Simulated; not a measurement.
Lu₂CdSe₄ (Fd-3m) from a database of computed structures, relaxed with r2SCAN: it is cubic, Fd-3m (No. 227); conventional cell a = 11.555 Å, 27.55 Å³ an atom. Around Lu lie 6 Se at 2.80 Å; around Cd lie 4 Se at 2.66 Å; around Se lie 1 Cd at 2.66 Å and 3 Lu at 2.80 Å. The primitive cell holds 14 atoms in 385.73 Å³. (Simulation; no magnetic order is allowed.)

Computed values: Without spin-orbit coupling PBE's valence top is a threefold level at Γ and the gap is 0.625 eV; with it the level splits into four states above two, Δ₀ = 0.444 eV apart. HSE06 (2×2×2) gives a least gap of 1.52 eV, direct. In PBE's bands the lowest conduction level rises by 0.072 eV from Γ to the point 0.0544 1/Å along Γ–X; the direct gap at Γ is 0.62 eV. r2SCAN's ε∞ is 6.51.

(1) What is the density?

(2) If the centre of gravity stays and the conduction band doesn't move, what gap follows with spin-orbit coupling?

(3) At what wavelength does absorption set in by HSE06, excitons left aside?

(4) Estimate the electron mass at Γ from the rise of PBE's conduction level.

(5) What refractive index and reflectivity at normal incidence follow, below the gap and above the phonons?

## Answers

(1) The cell holds 4 Lu, 2 Cd, 8 Se: M = 4×174.967 + 2×112.414 + 8×78.971 = 1556.46 u in V = 385.73 Å³. ρ = 1.66054 × M/V = 1.66054 × 1556.46/385.73 = 6.700 g/cm³, for the static r2SCAN lattice.

(2) The fourfold level rises by Δ₀/3 = 0.148 eV and the twofold one falls by 2Δ₀/3, so E_g ≈ 0.625 − 0.148 = 0.477 eV. The PBE+SOC run gives 0.477 eV, 0.000 eV from the estimate.

(3) λ = 1239.84 eV nm/E: 816 nm for the least gap. That lies in the infrared.

(4) A parabola gives m*/mₑ = (ħ²/2mₑ) k²/ΔE = 3.810 × 0.0544²/0.072 = 0.157. The band flattens away from Γ; with E(1 + E/E_g) = ħ²k²/2m* the mass at the edge is 0.157/(1 + 0.072/0.62) = 0.140 (1/E_g is only a rough value for the bending). It is PBE's mass, and a gap that is too small makes it too light.

(5) n = √6.51 = 2.551; R = ((n − 1)/(n + 1))² = (1.551/3.551)² = 19.1 % a face.

Only the levels marked +SOC include spin-orbit coupling.

The meshes of the hybrids are coarse, so their gaps aren't converged to the digits shown.

For a response run the program warns that the ground state's bands aren't all converged, so ε∞ carries an extra error.

Time and hardware: 6 timed runs behind this (inputs of 14 atoms) took 17 s to 5.2 min of wall time each (median 31 s), on one NVIDIA H100 GPU, with 2 threads of AMD EPYC 7R13 (Zen 3). Of these: PBE band structure, 17 s; PBE relaxation, 21 s; r2SCAN relaxation, 41 s; HSE06 single point, 82 s. Each time covers all that its run computed. The hosts were shared with other jobs. The program was a development build.
